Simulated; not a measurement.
# YS: further runs on the relaxed cell

An exercise on one series of results from a longer session: the logs are not shown, and one member is left open.

Computed with an electronic-structure code (DFT r2SCAN, scalar-relativistic, plane waves, PAW, unless a step's input says otherwise).

1 further run of the same task is left out (set aside as unsound or not needed).

### The system as given

Symmetry: Fm-3m, No. 225, cubic system. Conventional cell: a = 5.526 Å, b = 5.526 Å, c = 5.526 Å, α = 90.00°, β = 90.00°, γ = 90.00°. Y (site symmetry m-3m) has 6 S at 2.76 Å in its first shell of neighbours. Around S (site symmetry m-3m) lie 6 Y at 2.76 Å.

Structure file:

```cif
data_structure
_symmetry_space_group_name_H-M 'P 1'
_symmetry_Int_Tables_number 1
_cell_length_a 3.9076
_cell_length_b 3.9076
_cell_length_c 3.9076
_cell_angle_alpha 60.000
_cell_angle_beta 60.000
_cell_angle_gamma 60.000
_cell_volume 42.19
loop_
_atom_site_label
_atom_site_type_symbol
_atom_site_fract_x
_atom_site_fract_y
_atom_site_fract_z
_atom_site_occupancy
Y1 Y 0.50000 0.50000 0.50000 1
S1 S 0.00000 0.00000 0.00000 1
```

This cell was relaxed beforehand with the same method: volume 21.10 Å³/atom, gap on the mesh none (metal).

Set-up of the first run:

The input, input.yaml:

```yaml
crystal:
  lattice:
    - [0.0, 2.7630979753, 2.7630979753]
    - [2.7630979753, 0.0, 2.7630979753]
    - [2.7630979753, 2.7630979753, 0.0]
  atoms:
    - { symbol: "Y", position: [0.5, 0.5, 0.5] }
    - { symbol: S, position: [0.0, 0.0, 0.0] }
basis:
  ecutwfc: 500
kpoints:
  mp_grid: { grid: [14, 14, 14] }
  band_path:
    path:
      - [[0.0, 0.0, 0.0], [0.5, 0.0, 0.5], [0.625, 0.25, 0.625]]
      - [[0.375, 0.375, 0.75], [0.0, 0.0, 0.0], [0.5, 0.5, 0.5], [0.5, 0.25, 0.75], [0.5, 0.0, 0.5]]
    npoints: 14
hamiltonian:
  xc: r2scan
scf:
  occupations: { method: gaussian, width: 0.1 }
  n_extra_bands: 6
output:
  forces: true
  stress: true
  eigenvalues: true
  populations: true
  dos: { projected: true, de: 0.02, nscf_kmesh: { grid: [21, 21, 21] } }
  bader: true
  write_density: true
  write_potential: true
  elf: true
  volumetric_format: npy
```

Launch:

```sh
dft run input.yaml --threads 1 --pin off --max-ram 2560MiB --backend cpu --events-out ev --progress --plain --runs-dir out
```

Among the steps run: Electronic structure at the relaxed geometry; Back to the database's cell; Volume × 0.97; Point at V/V0 = 1.03; Point at V/V0 = 0.94; The cell scaled to 1.06 of its volume; Volume × 0.91; Point at V/V0 = 1.10; Point at V/V0 = 0.88.

One of the session's tables, all rows but one given; the rest of the session is left out.

It belongs to the step «Energy against volume». 

| volume (Å³/atom) | energy above the lowest point (meV/atom) | pressure (GPa) |
| --- | --- | --- |
| 18.564 | 118.0 | 16.73 |
| 19.197 | 62.5 | 11.49 |
| 19.830 | ? | ? |
| 20.463 | 6.2 | 3.23 |
| 21.095 | 0.0 | 0.00 |
| 21.728 | 5.6 | -2.76 |
| 22.361 | 21.3 | -5.11 |
| 23.205 | 55.4 | -7.71 |

Estimate the missing values for volume (Å³/atom) = 19.830.

Worked estimate for «energy above the lowest point (meV/atom)». A straight line through the neighbours (19.197, 62.5) and (20.463, 6.2) gives 62.5 + (6.2 − 62.5) × (19.830 − 19.197) / (20.463 − 19.197) = 34.4; a parabola fitted to 4 rows on both sides gives 26.1.

The run gave: energy above the lowest point (meV/atom): 26.2; pressure (GPa): 7.03. In «energy above the lowest point (meV/atom)» the line misses by +8.2 and the parabola by -0.1.

To keep in mind: The final runs have no spin polarisation, so a magnetic state may lie lower.

Wall times with 2 atoms in the input, where recorded: r2SCAN single point (9 runs), 6.2 to 29 s each on one thread of Arm Neoverse V2; r2SCAN cell relaxation, 38 s on one thread of Arm Neoverse V1. The times give a sense of scale, and aren't a controlled comparison. The hosts were shared, so the times are rough. The program was a development build.
